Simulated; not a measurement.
Cu2O (Cuprite), 6 atoms in the cell. It takes space group Pn-3m (No. 224, cubic). The conventional cell has a = 4.260 Å, b = 4.260 Å, c = 4.260 Å, α = 90.00°, β = 90.00°, γ = 90.00°. Cu (site symmetry -3m) has 2 O at 1.84 Å as nearest neighbours. O (site symmetry -43m) is surrounded by 4 Cu at 1.84 Å. 

* Program: an electronic-structure code
* Task: relaxation of cell and atoms
* Functional: RPBE
* Potentials or basis: built-in PAW
* Cutoff: 420 eV (not typed: the program's choice for these potentials)
* k mesh: 6 × 6 × 6
* Occupations: fermi-dirac, width 0.05 eV
* Spin: no spin polarisation

Potentials or basis: built-in PAW.

The run is started by

```bash
$ dft run input.yaml --threads 2 --pin off --max-ram 5120MiB --backend cpu --events-out ev --progress --plain --runs-dir out
```

Hardware: 2 threads of Arm Neoverse V2, on a shared host.

Question: How long does it take, and how much memory?

Answer: It took 16 s on 2 threads of Arm Neoverse V2 (shared host), peak memory 0.4 GiB. Counts: scf iterations 50, plane waves 1575, k points 20, bands 53, ion steps 7.
